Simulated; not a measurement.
**CdI2: consecutive steps of a trajectory**

Computed with DFT PBEsol, scalar-relativistic, plane waves, PAW. Cutoff 420 eV, shifted (0.5, 0.0, 0.0 steps) 2×1×1 k-points, Fermi–Dirac smearing of 0.069 eV. The mesh is coarse. No spin polarisation.

18 atoms, starting at 1.02 times the perfect crystal's volume (space group P-3m1, the cell as given, not relaxed at this level); Nosé–Hoover thermostat at 800 K, fixed cell; 38 steps of 1.5 fs. The run is short and not equilibrated.

Positions in Å, velocities in 0.01 Å/fs, forces in eV/Å; dE is the potential energy from the first frame shown.

```xyz
18
Lattice="-2.1361 3.6997 6.9044 8.5442 0.0000 0.0000 0.0000 7.3995 -6.9044" Properties=species:S:1:pos:R:3:v100:R:3:forces:R:3 pbc="T T T" time_fs=19.50 dE_eV=0.0000 T_K=742
Cd   -0.0367   -0.0720   -0.0267   -0.1824   -0.3473   -0.1368    0.1028    0.3972    0.0174
Cd    4.1705   -0.0666    0.0065   -0.5047   -0.3265    0.0261    0.2898    0.2623   -0.1321
Cd    2.0889    3.7399    0.0157   -0.2381    0.1917    0.0723    0.0685   -0.2636   -0.1578
Cd   -0.0576    7.4872    0.0495   -0.2946    0.4359    0.2494    0.0075   -0.2514   -0.0766
Cd    6.3792    3.6936   -0.0505   -0.1485   -0.0324   -0.2463   -0.0008   -0.0157    0.2255
Cd    4.2276    7.3780    0.0406   -0.2188   -0.1132    0.2024    0.1763   -0.0510   -0.1056
I     0.0462    2.4626    1.7054    0.2300   -0.0317   -0.0895   -0.1413   -0.1839   -0.1470
I     4.2394    2.4688    1.7094   -0.1599    0.0014   -0.0711    0.1560   -0.1496   -0.1877
I     2.1752    6.1091    1.6586    0.1907   -0.2919   -0.3190   -0.2056    0.0818    0.0729
I     2.1599    6.2016   -5.1745    0.1201    0.1681    0.0446   -0.0604   -0.2111    0.0277
I     6.3850    6.1924    1.7870   -0.1132    0.1251    0.3209    0.1140   -0.1231   -0.3107
I     6.4696    6.1279   -5.2209    0.3033   -0.2005   -0.1927   -0.2405   -0.0219    0.0350
I     2.1919    8.6130   -1.7325    0.2768   -0.0943   -0.0475   -0.1937    0.0884    0.1925
I     6.3877    8.6953   -1.6992   -0.0975    0.3179    0.1141    0.1486   -0.1313   -0.0085
I     4.3494    4.9666    5.2161    0.3881    0.1738    0.1753   -0.1614   -0.0205    0.0961
I     4.2997    4.9173   -1.7348    0.1378   -0.0681   -0.0630   -0.0828    0.1960    0.1096
I     0.0852    4.9573    5.1503    0.4319    0.1309   -0.1569   -0.1006    0.0718    0.2081
I    -0.0600    4.9174   -1.6961   -0.3020   -0.0609    0.1368    0.1236    0.3255    0.1412
18
Lattice="-2.1361 3.6997 6.9044 8.5442 0.0000 0.0000 0.0000 7.3995 -6.9044" Properties=species:S:1:pos:R:3:v100:R:3:forces:R:3 pbc="T T T" time_fs=21.00 dE_eV=0.0215 T_K=732
Cd   -0.0394   -0.0771   -0.0287   -0.1810   -0.3420   -0.1366    0.1108    0.4308    0.0250
Cd    4.1630   -0.0714    0.0069   -0.5009   -0.3231    0.0243    0.3124    0.2811   -0.1445
Cd    2.0853    3.7427    0.0168   -0.2372    0.1881    0.0702    0.0735   -0.2869   -0.1733
Cd   -0.0620    7.4938    0.0532   -0.2946    0.4326    0.2484    0.0068   -0.2706   -0.0816
Cd    6.3769    3.6931   -0.0541   -0.1485   -0.0326   -0.2433   -0.0025   -0.0170    0.2431
Cd    4.2243    7.3763    0.0436   -0.2165   -0.1138    0.2010    0.1910   -0.0533   -0.1152
I     0.0497    2.4621    1.7041    0.2284   -0.0338   -0.0912   -0.1515   -0.1901   -0.1426
I     4.2370    2.4688    1.7083   -0.1580   -0.0003   -0.0733    0.1675   -0.1520   -0.1881
I     2.1780    6.1048    1.6539    0.1883   -0.2909   -0.3181   -0.2221    0.0988    0.0972
I     2.1617    6.2041   -5.1738    0.1193    0.1657    0.0450   -0.0694   -0.2190    0.0472
I     6.3833    6.1943    1.7918   -0.1119    0.1238    0.3174    0.1227   -0.1224   -0.3198
I     6.4741    6.1249   -5.2237    0.3004   -0.2008   -0.1922   -0.2591   -0.0161    0.0536
I     2.1961    8.6116   -1.7332    0.2746   -0.0933   -0.0453   -0.2071    0.0881    0.1934
I     6.3863    8.7001   -1.6975   -0.0958    0.3163    0.1139    0.1607   -0.1554   -0.0284
I     4.3552    4.9692    5.2188    0.3862    0.1736    0.1764   -0.1713   -0.0298    0.0856
I     4.3018    4.9163   -1.7357    0.1368   -0.0658   -0.0618   -0.0898    0.2029    0.1037
I     0.0917    4.9593    5.1480    0.4308    0.1317   -0.1545   -0.1067    0.0702    0.2076
I    -0.0646    4.9165   -1.6941   -0.3006   -0.0571    0.1384    0.1340    0.3405    0.1371
18
Lattice="-2.1361 3.6997 6.9044 8.5442 0.0000 0.0000 0.0000 7.3995 -6.9044" Properties=species:S:1:pos:R:3:v100:R:3:forces:R:3 pbc="T T T" time_fs=22.50 dE_eV=0.0446 T_K=722
Cd   -0.0421   -0.0822   -0.0308   -0.1796   -0.3363   -0.1362    0.1189    0.4650    0.0335
Cd    4.1555   -0.0763    0.0072   -0.4968   -0.3194    0.0224    0.3351    0.2999   -0.1573
Cd    2.0818    3.7455    0.0178   -0.2363    0.1843    0.0679    0.0785   -0.3106   -0.1893
Cd   -0.0664    7.5002    0.0569   -0.2945    0.4291    0.2473    0.0061   -0.2898   -0.0864
Cd    6.3747    3.6926   -0.0578   -0.1485   -0.0328   -0.2401   -0.0043   -0.0181    0.2607
Cd    4.2211    7.3746    0.0466   -0.2139   -0.1145    0.1995    0.2058   -0.0553   -0.1250
I     0.0531    2.4616    1.7027    0.2266   -0.0360   -0.0928   -0.1616   -0.1964   -0.1379
I     4.2347    2.4688    1.7072   -0.1561   -0.0020   -0.0754    0.1788   -0.1543   -0.1883
I     2.1808    6.1004    1.6491    0.1856   -0.2897   -0.3169   -0.2387    0.1161    0.1223
I     2.1635    6.2066   -5.1731    0.1185    0.1632    0.0457   -0.0789   -0.2268    0.0672
I     6.3816    6.1961    1.7965   -0.1105    0.1224    0.3137    0.1314   -0.1217   -0.3285
I     6.4786    6.1218   -5.2266    0.2974   -0.2009   -0.1915   -0.2777   -0.0106    0.0726
I     2.2002    8.6102   -1.7339    0.2721   -0.0923   -0.0431   -0.2203    0.0880    0.1941
I     6.3849    8.7048   -1.6958   -0.0939    0.3144    0.1135    0.1728   -0.1804   -0.0493
I     4.3610    4.9718    5.2214    0.3842    0.1732    0.1773   -0.1810   -0.0391    0.0745
I     4.3039    4.9153   -1.7366    0.1357   -0.0635   -0.0607   -0.0968    0.2099    0.0975
I     0.0982    4.9613    5.1457    0.4296    0.1325   -0.1522   -0.1126    0.0688    0.2068
I    -0.0691    4.9157   -1.6920   -0.2990   -0.0532    0.1399    0.1446    0.3553    0.1328
18
Lattice="-2.1361 3.6997 6.9044 8.5442 0.0000 0.0000 0.0000 7.3995 -6.9044" Properties=species:S:1:pos:R:3:v100:R:3:forces:R:3 pbc="T T T" time_fs=24.00 dE_eV=0.0692 T_K=711
Cd   -0.0448   -0.0872   -0.0328   -0.1780   -0.3301   -0.1357    0.1272    0.4996    0.0429
Cd    4.1481   -0.0810    0.0075   -0.4924   -0.3154    0.0203    0.3579    0.3183   -0.1705
Cd    2.0782    3.7483    0.0188   -0.2353    0.1802    0.0653    0.0834   -0.3346   -0.2057
Cd   -0.0708    7.5066    0.0606   -0.2945    0.4253    0.2462    0.0051   -0.3089   -0.0911
Cd    6.3725    3.6921   -0.0613   -0.1486   -0.0331   -0.2366   -0.0064   -0.0192    0.2783
Cd    4.2179    7.3729    0.0496   -0.2112   -0.1153    0.1978    0.2208   -0.0571   -0.1350
I     0.0565    2.4610    1.7013    0.2247   -0.0383   -0.0944   -0.1715   -0.2027   -0.1328
I     4.2324    2.4687    1.7060   -0.1540   -0.0038   -0.0776    0.1900   -0.1564   -0.1883
I     2.1836    6.0961    1.6444    0.1828   -0.2883   -0.3153   -0.2553    0.1336    0.1482
I     2.1653    6.2090   -5.1724    0.1176    0.1605    0.0466   -0.0891   -0.2346    0.0878
I     6.3800    6.1980    1.8012   -0.1089    0.1210    0.3100    0.1399   -0.1208   -0.3369
I     6.4830    6.1188   -5.2295    0.2942   -0.2010   -0.1906   -0.2963   -0.0051    0.0919
I     2.2042    8.6089   -1.7345    0.2696   -0.0913   -0.0409   -0.2333    0.0881    0.1947
I     6.3835    8.7095   -1.6941   -0.0919    0.3122    0.1128    0.1850   -0.2062   -0.0711
I     4.3667    4.9744    5.2241    0.3821    0.1727    0.1781   -0.1904   -0.0483    0.0627
I     4.3059    4.9144   -1.7375    0.1346   -0.0610   -0.0596   -0.1038    0.2169    0.0912
I     0.1046    4.9633    5.1434    0.4283    0.1333   -0.1498   -0.1184    0.0676    0.2055
I    -0.0735    4.9149   -1.6899   -0.2973   -0.0490    0.1414    0.1552    0.3699    0.1283
18
Lattice="-2.1361 3.6997 6.9044 8.5442 0.0000 0.0000 0.0000 7.3995 -6.9044" Properties=species:S:1:pos:R:3:v100:R:3:forces:R:3 pbc="T T T" time_fs=25.50 dE_eV=0.0953 T_K=699
Cd   -0.0475   -0.0921   -0.0348   -0.1763   -0.3235   -0.1351    0.1355    0.5346    0.0532
Cd    4.1407   -0.0857    0.0078   -0.4877   -0.3113    0.0180    0.3808    0.3364   -0.1841
Cd    2.0747    3.7509    0.0198   -0.2342    0.1757    0.0626    0.0883   -0.3589   -0.2225
Cd   -0.0752    7.5130    0.0643   -0.2945    0.4212    0.2451    0.0041   -0.3280   -0.0958
Cd    6.3703    3.6916   -0.0649   -0.1487   -0.0333   -0.2330   -0.0086   -0.0202    0.2960
Cd    4.2147    7.3712    0.0525   -0.2083   -0.1160    0.1961    0.2358   -0.0586   -0.1452
I     0.0598    2.4604    1.6999    0.2228   -0.0407   -0.0959   -0.1814   -0.2091   -0.1273
I     4.2301    2.4686    1.7048   -0.1518   -0.0056   -0.0797    0.2012   -0.1585   -0.1881
I     2.1863    6.0918    1.6396    0.1799   -0.2868   -0.3136   -0.2719    0.1514    0.1747
I     2.1670    6.2114   -5.1717    0.1165    0.1579    0.0477   -0.0997   -0.2423    0.1089
I     6.3784    6.1998    1.8058   -0.1073    0.1197    0.3061    0.1484   -0.1198   -0.3450
I     6.4874    6.1158   -5.2323    0.2907   -0.2011   -0.1895   -0.3147    0.0001    0.1115
I     2.2083    8.6075   -1.7351    0.2669   -0.0903   -0.0387   -0.2460    0.0884    0.1952
I     6.3821    8.7142   -1.6924   -0.0897    0.3098    0.1119    0.1971   -0.2327   -0.0939
I     4.3725    4.9770    5.2268    0.3800    0.1721    0.1788   -0.1997   -0.0575    0.0504
I     4.3079    4.9135   -1.7384    0.1334   -0.0585   -0.0586   -0.1109    0.2239    0.0847
I     0.1110    4.9653    5.1412    0.4270    0.1341   -0.1475   -0.1241    0.0665    0.2037
I    -0.0780    4.9142   -1.6877   -0.2956   -0.0447    0.1429    0.1659    0.3843    0.1235
18
Lattice="-2.1361 3.6997 6.9044 8.5442 0.0000 0.0000 0.0000 7.3995 -6.9044" Properties=species:S:1:pos:R:3:v100:R:3:forces:R:3 pbc="T T T" time_fs=27.00 dE_eV=0.1227 T_K=687
Cd   -0.0501   -0.0969   -0.0369   -0.1746   -0.3165   -0.1344    0.1439    0.5699    0.0645
Cd    4.1335   -0.0904    0.0081   -0.4827   -0.3069    0.0156    0.4037    0.3543   -0.1981
Cd    2.0712    3.7535    0.0207   -0.2331    0.1710    0.0596    0.0930   -0.3834   -0.2397
Cd   -0.0797    7.5193    0.0680   -0.2945    0.4169    0.2438    0.0029   -0.3469   -0.1003
Cd    6.3680    3.6911   -0.0683   -0.1489   -0.0336   -0.2291   -0.0110   -0.0211    0.3136
Cd    4.2116    7.3694    0.0555   -0.2052   -0.1168    0.1942    0.2509   -0.0598   -0.1555
I     0.0632    2.4598    1.6984    0.2207   -0.0431   -0.0973   -0.1911   -0.2155   -0.1215
I     4.2278    2.4685    1.7036   -0.1494   -0.0074   -0.0819    0.2121   -0.1605   -0.1877
I     2.1890    6.0875    1.6350    0.1767   -0.2850   -0.3115   -0.2884    0.1693    0.2019
I     2.1688    6.2137   -5.1710    0.1153    0.1551    0.0491   -0.1109   -0.2500    0.1305
I     6.3768    6.2016    1.8104   -0.1056    0.1183    0.3022    0.1567   -0.1187   -0.3528
I     6.4918    6.1128   -5.2352    0.2871   -0.2011   -0.1881   -0.3330    0.0053    0.1313
I     2.2122    8.6062   -1.7357    0.2641   -0.0893   -0.0365   -0.2584    0.0888    0.1954
I     6.3808    8.7188   -1.6908   -0.0874    0.3070    0.1107    0.2093   -0.2600   -0.1174
I     4.3781    4.9796    5.2295    0.3777    0.1715    0.1793   -0.2087   -0.0666    0.0376
I     4.3099    4.9127   -1.7393    0.1321   -0.0559   -0.0577   -0.1180    0.2309    0.0780
I     0.1174    4.9673    5.1390    0.4256    0.1348   -0.1452   -0.1297    0.0655    0.2016
I    -0.0824    4.9136   -1.6856   -0.2936   -0.0403    0.1443    0.1766    0.3985    0.1186
18
Lattice="-2.1361 3.6997 6.9044 8.5442 0.0000 0.0000 0.0000 7.3995 -6.9044" Properties=species:S:1:pos:R:3:v100:R:3:forces:R:3 pbc="T T T" time_fs=28.50 dE_eV=0.1515 T_K=674
Cd   -0.0527   -0.1016   -0.0389   -0.1727   -0.3090   -0.1335    0.1523    0.6055    0.0766
Cd    4.1263   -0.0949    0.0083   -0.4775   -0.3022    0.0129    0.4267    0.3719   -0.2124
Cd    2.0677    3.7561    0.0216   -0.2319    0.1659    0.0564    0.0977   -0.4081   -0.2572
Cd   -0.0841    7.5255    0.0716   -0.2945    0.4124    0.2426    0.0016   -0.3658   -0.1047
Cd    6.3658    3.6906   -0.0717   -0.1491   -0.0339   -0.2250   -0.0136   -0.0218    0.3312
Cd    4.2086    7.3677    0.0584   -0.2019   -0.1176    0.1921    0.2661   -0.0606   -0.1660
I     0.0664    2.4592    1.6969    0.2185   -0.0456   -0.0987   -0.2007   -0.2220   -0.1154
I     4.2256    2.4684    1.7024   -0.1470   -0.0093   -0.0840    0.2230   -0.1623   -0.1872
I     2.1916    6.0832    1.6303    0.1734   -0.2830   -0.3091   -0.3048    0.1874    0.2296
I     2.1705    6.2160   -5.1703    0.1140    0.1522    0.0507   -0.1225   -0.2576    0.1526
I     6.3752    6.2033    1.8149   -0.1038    0.1170    0.2982    0.1650   -0.1175   -0.3603
I     6.4960    6.1098   -5.2380    0.2832   -0.2011   -0.1865   -0.3512    0.0103    0.1514
I     2.2162    8.6048   -1.7362    0.2611   -0.0883   -0.0343   -0.2705    0.0894    0.1956
I     6.3795    8.7234   -1.6891   -0.0849    0.3040    0.1092    0.2215   -0.2879   -0.1418
I     4.3838    4.9821    5.2322    0.3754    0.1707    0.1797   -0.2175   -0.0757    0.0243
I     4.3119    4.9118   -1.7401    0.1308   -0.0533   -0.0569   -0.1252    0.2378    0.0712
I     0.1238    4.9693    5.1369    0.4242    0.1356   -0.1430   -0.1352    0.0647    0.1991
I    -0.0868    4.9130   -1.6834   -0.2916   -0.0357    0.1456    0.1874    0.4124    0.1135
```

Q: What is the next frame?

A:
```xyz
18
Lattice="-2.1361 3.6997 6.9044 8.5442 0.0000 0.0000 0.0000 7.3995 -6.9044" Properties=species:S:1:pos:R:3:v100:R:3:forces:R:3 pbc="T T T" time_fs=30.00 dE_eV=0.1816 T_K=661
Cd   -0.0553   -0.1062   -0.0409   -0.1707   -0.3010   -0.1325    0.1608    0.6414    0.0895
Cd    4.1191   -0.0994    0.0085   -0.4719   -0.2974    0.0101    0.4497    0.3891   -0.2270
Cd    2.0642    3.7585    0.0224   -0.2307    0.1606    0.0530    0.1023   -0.4330   -0.2751
Cd   -0.0885    7.5316    0.0753   -0.2946    0.4077    0.2412    0.0002   -0.3846   -0.1091
Cd    6.3636    3.6901   -0.0751   -0.1493   -0.0342   -0.2206   -0.0164   -0.0225    0.3487
Cd    4.2056    7.3659    0.0612   -0.1984   -0.1184    0.1900    0.2813   -0.0612   -0.1766
I     0.0697    2.4584    1.6954    0.2162   -0.0482   -0.1000   -0.2102   -0.2284   -0.1090
I     4.2234    2.4683    1.7011   -0.1444   -0.0111   -0.0862    0.2337   -0.1641   -0.1865
I     2.1942    6.0790    1.6257    0.1698   -0.2808   -0.3064   -0.3212    0.2056    0.2579
I     2.1722    6.2183   -5.1695    0.1126    0.1493    0.0526   -0.1345   -0.2651    0.1750
I     6.3736    6.2051    1.8193   -0.1019    0.1157    0.2941    0.1731   -0.1163   -0.3674
I     6.5003    6.1068   -5.2408    0.2792   -0.2010   -0.1847   -0.3692    0.0152    0.1716
I     2.2201    8.6035   -1.7367    0.2580   -0.0873   -0.0320   -0.2823    0.0902    0.1957
I     6.3782    8.7279   -1.6875   -0.0824    0.3006    0.1075    0.2336   -0.3165   -0.1669
I     4.3894    4.9847    5.2349    0.3729    0.1698    0.1799   -0.2261   -0.0847    0.0105
I     4.3138    4.9111   -1.7410    0.1293   -0.0505   -0.0561   -0.1324    0.2448    0.0642
I     0.1301    4.9714    5.1347    0.4227    0.1364   -0.1407   -0.1406    0.0640    0.1962
I    -0.0912    4.9125   -1.6812   -0.2895   -0.0309    0.1469    0.1982    0.4260    0.1083
```

Cost: 1 run of about 3.5 core-minutes (earlier runs that led there not counted), on Intel Xeon 6975P-C (Granite Rapids) (shared hosts).